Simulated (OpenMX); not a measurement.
Crystal: TaSe2.

```
CELL_PARAMETERS angstrom
3.50985 0.00000 0.00000
-1.75492 3.03962 0.00000
0.00000 0.00000 6.59960
ATOMIC_POSITIONS crystal
Ta 0.00000 0.00000 0.00000
Se 0.33333 0.66667 0.24661
Se 0.66667 0.33333 0.75339
```

The cell is a database's computed one.

| Quantity | Value |
| --- | --- |
| Program | OpenMX 3.8.5 |
| Task | single point |
| Functional | PBE |
| Potentials or basis | OpenMX 2013 PBE set, Ta7.0-s3p2d2f1, Se7.0-s3p2d2, grid cutoff 400 Ry |
| k mesh | 9 × 9 × 5 |
| Occupations | fermi-dirac, width 0.05 eV |
| Spin | no spin polarisation |

On this cell: pressure 1.4 GPa; largest force 0.355 eV/Å; band gap on the k mesh none (metal or under the smearing width).

The same run follows on a disturbed copy (atoms moved at random, drawn with an rms of 0.05 Å):

```xyz
3
Lattice="3.5098 0.0000 0.0000 -1.7549 3.0396 0.0000 0.0000 0.0000 6.5996" Properties=species:S:1:pos:R:3 pbc="T T T"
Ta   -0.0434   -0.0292   -0.0185
Se   -0.0482    2.0624    1.6143
Se    1.7540    1.0177    4.9785
```

Problem. What changes?

Solution. The energy (extrapolated to zero smearing) moves by +8.6 meV/atom; pressure 2.1 GPa; largest force 0.722 eV/Å; band gap on the k mesh none (metal or under the smearing width).

Forces in eV/Å, atoms in the order of the input:
```
Ta   0.137  0.342  0.316
Se   0.104 -0.267  0.363
Se  -0.241 -0.073 -0.677
```

Caveats: the basis of atomic orbitals isn't converged, which shifts pressures, moduli and gaps; this functional lacks dispersion, which binds the layers, so the pressure and a relaxed spacing across them are unreliable (some runs).

Timing: of two timed runs behind this (PBE single point; inputs of 3 atoms), the shorter took 2 min of wall time and the longer 2.1 min, on one thread of Arm Neoverse V1. Launch command: `openmx TaSe2.dat -nt 1 > TaSe2.std`. The hosts were shared, so the times are rough.
